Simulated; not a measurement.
Strain response of MgH$_{2}$O$_{2}$

Computed with DFT PBE, scalar-relativistic, plane waves, PAW. (420 eV cutoff, 12×12×6 k-mesh, Gaussian smearing of 0.02 eV, no spin polarisation)

Reference structure (relaxed):

```
CELL_PARAMETERS angstrom
3.19059 0.00000 0.00000
-1.59530 2.76313 0.00000
0.00000 0.00000 4.82687
ATOMIC_POSITIONS crystal
Mg 0.00000 0.00000 0.00000
H 0.66667 0.33333 0.58383
H 0.33333 0.66667 0.41617
O 0.66667 0.33333 0.78444
O 0.33333 0.66667 0.21556
```

Deformation: biaxial strain in the a-b plane, with the length and tilt of c and the atoms relaxed, all within the symmetry that the strain leaves. Energies are extrapolated to zero smearing. Stress is positive in compression, on the Cartesian axes of the cell above. Gaps are Kohn–Sham gaps over the whole zone.

```
strain (%)  ΔE (meV/atom) a (Å) b (Å) c (Å)  σxx (GPa)  σyy (GPa)  σzz (GPa) gap (eV)
      -6.0           41.0  2.999  2.999  4.964      14.20      14.20       0.00      4.32
      -4.0           17.4  3.063  3.063  4.914       8.76       8.76      -0.01      4.30
      -2.0            4.1  3.127  3.127  4.872       4.05       4.05      -0.01      4.24
      +0.0            0.0  3.191  3.191  4.827       0.00       0.00       0.03      4.15
      +2.0            3.8  3.254  3.254  4.795      -3.48      -3.48      -0.01      4.04
      +4.0           14.6  3.318  3.318  4.758      -6.45      -6.45       0.01      3.92
      +6.0           31.6  3.382  3.382  4.723      -8.98      -8.98       0.01      3.79
```

Time and hardware: 14 of the runs behind this (inputs of 5 atoms) needed 1.6 to 20 s of wall time each (median 3.1 s), on one thread of Intel Xeon 6975P-C (Granite Rapids). Of these: PBE single point, 1.6 s; PBE cell relaxation (6 runs), 13 to 20 s each. The times give a sense of scale, and aren't a controlled comparison. The hosts were shared with other jobs. The program was a development build.
